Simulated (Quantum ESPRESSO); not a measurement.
# CaF2 (Fluorite) (Fm-3m) in Quantum ESPRESSO: further runs, part 3 of 3

Quantum ESPRESSO 7.5. Earlier steps stand in the parts before.

**5. Dielectric tensor, PBE**

pw.in reads:

```
&CONTROL
  calculation = 'scf'
  prefix = 'pwscf'
  outdir = './tmp'
  pseudo_dir = './pseudo'
  tprnfor = .true.
  tstress = .true.
  disk_io = 'low'
/
&SYSTEM
  ibrav = 0
  nat = 3
  ntyp = 2
  ecutwfc = 84
  nbnd = 19
  occupations = 'smearing'
  smearing = 'fd'
  degauss = 0.00146997
/
&ELECTRONS
  conv_thr = 6d-10
  electron_maxstep = 120
  mixing_beta = 0.5
/
ATOMIC_SPECIES
Ca    40.0780 Ca.upf
F     18.9984 F.upf
CELL_PARAMETERS angstrom
   0.0000000000    2.7310000000    2.7310000000
   2.7310000000    0.0000000000    2.7310000000
   2.7310000000    2.7310000000    0.0000000000
ATOMIC_POSITIONS crystal
Ca     0.0000000000    0.0000000000    0.0000000000
F      0.2500000000    0.2500000000    0.2500000000
F      0.7500000000    0.7500000000    0.7500000000
K_POINTS automatic
6 6 6 1 1 1
```

relax.in reads:

```
&CONTROL
  calculation = 'vc-relax'
  prefix = 'pwscf'
  outdir = './tmp'
  pseudo_dir = './pseudo'
  tprnfor = .true.
  tstress = .true.
  disk_io = 'low'
  nstep = 40
  forc_conv_thr = 0.0001
  etot_conv_thr = 1d-06
/
&SYSTEM
  ibrav = 0
  nat = 3
  ntyp = 2
  ecutwfc = 84
  nbnd = 19
  occupations = 'smearing'
  smearing = 'fd'
  degauss = 0.00146997
/
&ELECTRONS
  conv_thr = 6d-10
  electron_maxstep = 120
  mixing_beta = 0.5
/
&IONS
  ion_dynamics = 'bfgs'
/
&CELL
  cell_dynamics = 'bfgs'
  press = 0
  press_conv_thr = 0.2
/
ATOMIC_SPECIES
Ca    40.0780 Ca.upf
F     18.9984 F.upf
CELL_PARAMETERS angstrom
   0.0000000000    2.7310000000    2.7310000000
   2.7310000000    0.0000000000    2.7310000000
   2.7310000000    2.7310000000    0.0000000000
ATOMIC_POSITIONS crystal
Ca     0.0000000000    0.0000000000    0.0000000000
F      0.2500000000    0.2500000000    0.2500000000
F      0.7500000000    0.7500000000    0.7500000000
K_POINTS automatic
6 6 6 1 1 1
```

scf2.in reads:

```
&CONTROL
  calculation = 'scf'
  prefix = 'pwscf'
  outdir = './tmp'
  pseudo_dir = './pseudo'
  tprnfor = .true.
  tstress = .true.
  disk_io = 'low'
/
&SYSTEM
  ibrav = 0
  nat = 3
  ntyp = 2
  ecutwfc = 84
  nbnd = 19
  occupations = 'fixed'
/
&ELECTRONS
  conv_thr = 1d-13
  electron_maxstep = 120
  mixing_beta = 0.5
  startingpot = 'file'
  startingwfc = 'file'
/
ATOMIC_SPECIES
Ca    40.0780 Ca.upf
F     18.9984 F.upf
CELL_PARAMETERS angstrom
   0.0000000000    2.7516858735    2.7516858735
   2.7516858735    0.0000000000    2.7516858735
   2.7516858735    2.7516858735    0.0000000000
ATOMIC_POSITIONS crystal
Ca     0.0000000000    0.0000000000    0.0000000000
F      0.2500000000    0.2500000000    0.2500000000
F      0.7500000000    0.7500000000    0.7500000000
K_POINTS automatic
6 6 6 1 1 1
```

ph.in reads:

```
dielectric of CaF2
&INPUTPH
  prefix = 'pwscf'
  outdir = './tmp'
  tr2_ph = 1d-16
  fildyn = 'dyn'
  niter_ph = 60
  alpha_mix(1) = 0.7
  epsil = .true.
  trans = .false.
  zeu = .true.
/
0.0000000000 0.0000000000 0.0000000000
```

Potentials or basis: PseudoDojo 0.4.1 SR PBE standard.

Run with:

```sh
$ OMP_NUM_THREADS=1 pw.x -in pw.in > pw.out
$ OMP_NUM_THREADS=1 pw.x -in relax.in > relax.out
$ OMP_NUM_THREADS=1 pw.x -in scf2.in > scf2.out
$ OMP_NUM_THREADS=1 ph.x -in ph.in > ph.out
```

pw.out:

```text
This program is part of the open-source Quantum ESPRESSO suite
     for quantum simulation of materials; please cite
[... 9 lines left out ...]
     --------------------
     sticks:   dense  smooth     PW     G-vecs:    dense   smooth      PW
     Sum        1237    1237    367                28571    28571    4645

     Using Slab Decomposition

     bravais-lattice index     =            0
     lattice parameter (alat)  =       7.2985  a.u.
     unit-cell volume          =     274.9107 (a.u.)^3
     number of atoms/cell      =            3
     number of atomic types    =            2
     number of electrons       =        24.00
     number of Kohn-Sham states=           19
     kinetic-energy cutoff     =      84.0000  Ry
     charge density cutoff     =     336.0000  Ry
     scf convergence threshold =      6.0E-10
     mixing beta               =       0.5000
     number of iterations used =            8  plain     mixing
     Exchange-correlation= PBE
                           (   1   4   3   4   0   0   0)

     celldm(1)=   7.298533  celldm(2)=   0.000000  celldm(3)=   0.000000
     celldm(4)=   0.000000  celldm(5)=   0.000000  celldm(6)=   0.000000

     crystal axes: (cart. coord. in units of alat)
               a(1) = (   0.000000   0.707107   0.707107 )
               a(2) = (   0.707107   0.000000   0.707107 )
               a(3) = (   0.707107   0.707107   0.000000 )

     reciprocal axes: (cart. coord. in units 2 pi/alat)
               b(1) = ( -0.707107  0.707107  0.707107 )
               b(2) = (  0.707107 -0.707107  0.707107 )
               b(3) = (  0.707107  0.707107 -0.707107 )

[... 79 lines left out ...]

     total energy              =    -176.47382120 Ry
     estimated scf accuracy    <       0.32183307 Ry
[... 50 lines left out ...]
     iteration #  9     ecut=    84.00 Ry     beta= 0.50
     Davidson diagonalization with overlap
     ethr =  2.59E-11,  avg # of iterations =  2.0

     End of self-consistent calculation

          k = 0.0589 0.0589 0.0589 (  3593 PWs)   bands (ev):

   -32.6333 -16.4763 -15.7027 -13.5692 -13.5692 -13.5346   1.3371   1.3371
     1.3634   3.0597   3.1111   3.1111  10.9119  12.6002  12.6002  14.5560
    14.6085  14.6085  20.0348
[... 87 lines left out ...]
   -32.5924 -16.7719 -16.0203 -13.6652 -13.6350 -12.9215   0.7805   1.7360
     1.7640   3.0123   3.0356   3.3451  11.5960  12.9957  13.4405  14.1663
    14.2774  16.4983  18.6734

          k =-0.5303 0.1768-0.0589 (  3566 PWs)   bands (ev):

   -32.5971 -16.6716 -16.0957 -13.6494 -13.5211 -13.0606   1.1473   1.5692
     1.8387   2.8489   3.0134   3.0907  11.8574  13.2016  13.3077  13.7794
    14.3156  15.6209  18.8272

          k =-0.4125 0.0589 0.0589 (  3565 PWs)   bands (ev):
[... 61 lines left out ...]
   -32.5993 -16.5425 -16.2299 -13.6179 -13.4743 -13.1265   1.4731   1.8191
     1.9856   2.5183   2.5893   2.9511  12.3068  12.8929  13.2351  13.8553
    14.3351  15.4307  17.4747

     the Fermi energy is     6.9678 ev

!    total energy              =    -176.57105280 Ry
     estimated scf accuracy    <          1.6E-10 Ry
     smearing contrib. (-TS)   =       0.00000000 Ry
     internal energy E=F+TS    =    -176.57105280 Ry

     The total energy is F=E-TS. E is the sum of the following terms:
     one-electron contribution =     -64.35554213 Ry
     hartree contribution      =      44.91587659 Ry
     xc contribution           =     -37.07940990 Ry
     ewald contribution        =    -120.05197736 Ry

     convergence has been achieved in   9 iterations

     Forces acting on atoms (cartesian axes, Ry/au):

     atom    1 type  1   force =     0.00000000    0.00000000   -0.00000000
     atom    2 type  2   force =     0.00000000   -0.00000000   -0.00000000
     atom    3 type  2   force =    -0.00000000    0.00000000   -0.00000000

     Total force =     0.000000     Total SCF correction =     0.000000

     Computing stress (Cartesian axis) and pressure

          total   stress  (Ry/bohr**3)                   (kbar)     P=       18.77
   0.00012762  -0.00000000  -0.00000000           18.77       -0.00       -0.00
  -0.00000000   0.00012762  -0.00000000           -0.00       18.77       -0.00
  -0.00000000  -0.00000000   0.00012762           -0.00       -0.00       18.77

=------------------------------------------------------------------------------=
   JOB DONE.
=------------------------------------------------------------------------------=
```

scf2.out:

```text
This program is part of the open-source Quantum ESPRESSO suite
     for quantum simulation of materials; please cite
[... 9 lines left out ...]
     --------------------
     sticks:   dense  smooth     PW     G-vecs:    dense   smooth      PW
     Sum        1261    1261    367                29363    29363    4693
[... 324 lines left out ...]
   0.00000113   0.00000000   0.00000000            0.17        0.00        0.00
   0.00000000   0.00000113   0.00000000            0.00        0.17        0.00
   0.00000000   0.00000000   0.00000113            0.00        0.00        0.17

=------------------------------------------------------------------------------=
   JOB DONE.
=------------------------------------------------------------------------------=
```

It took 20 min on 1 thread of Intel Xeon Platinum 8259CL at 2.50GHz (Skylake/Cascade Lake), shared host; peak memory 0.09 GiB.

Results:

```yaml
Free_energy: -2402.3770 eV
Relaxed_volume: 13.89 Å³/atom
Relaxed_cell: a = 3.891 Å, b = 3.891 Å, c = 3.891 Å, α = 60.00°, β = 60.00°, γ = 60.00°
Space_group_after_relaxing_to_0.05_Å: Fm-3m (No. 225)
Pressure_after_relaxing: 0.0 GPa
Electronic_dielectric_tensor_diagonal: 2.26
Born_charges_mean_of_the_diagonal: Ca +2.37; F -1.18 e
```

The path:
```
step  energy change (eV)  largest force (eV/Å)  pressure (GPa)  volume (Å³)
   1              0.0000                0.0000            1.88        40.74
   2             -0.0036                0.0000            1.06        41.13
   3             -0.0053                0.0000            0.21        41.56
   4             -0.0054                0.0000            0.00        41.67
   5             -0.0054                0.0000            0.00        41.67
```

Final structure:
```cif
data_structure
_symmetry_space_group_name_H-M 'P 1'
_symmetry_Int_Tables_number 1
_cell_length_a 3.8915
_cell_length_b 3.8915
_cell_length_c 3.8915
_cell_angle_alpha 60.000
_cell_angle_beta 60.000
_cell_angle_gamma 60.000
_cell_volume 41.67
loop_
_atom_site_label
_atom_site_type_symbol
_atom_site_fract_x
_atom_site_fract_y
_atom_site_fract_z
_atom_site_occupancy
Ca1 Ca 0.00000 0.00000 0.00000 1
F1 F 0.25000 0.25000 0.25000 1
F2 F 0.75000 0.75000 0.75000 1
```

Electronic dielectric tensor:
```
2.26 0.00 0.00
0.00 2.26 0.00
0.00 0.00 2.26
```

Born effective charge tensors (e):
atom 1, Ca
```
2.37 0.00 0.00
0.00 2.37 0.00
0.00 0.00 2.37
```
atom 2, F
```
-1.18  0.00  0.00
 0.00 -1.18  0.00
 0.00  0.00 -1.18
```
atom 3, F
```
-1.18  0.00  0.00
 0.00 -1.18  0.00
 0.00  0.00 -1.18
```

**6. The runs side by side**

```csv
level,potentials or basis,cell,form of the LDA correlation,pressure (GPa)
LDA,PseudoDojo 0.4.1 SR LDA standard,as given,PW92,-6.7
LDA,PseudoDojo 0.4.1 SR LDA standard,relaxed,PW92,0.0
PBE,PseudoDojo 0.4.1 SR PBE standard,as given,-,1.9
PBE,PseudoDojo 0.4.1 SR PBE standard,relaxed,-,0.0
```

Alike in all rows: task dielectric tensor; no spin polarisation; k mesh 6 × 6 × 6, shifted; cutoff (eV) 1143; smearing fermi-dirac 0.02 eV.

Caveats: the cell is more than 3 GPa from zero pressure, which shifts response properties (some runs).

Absolute energies hang on the potentials; compare differences alone.
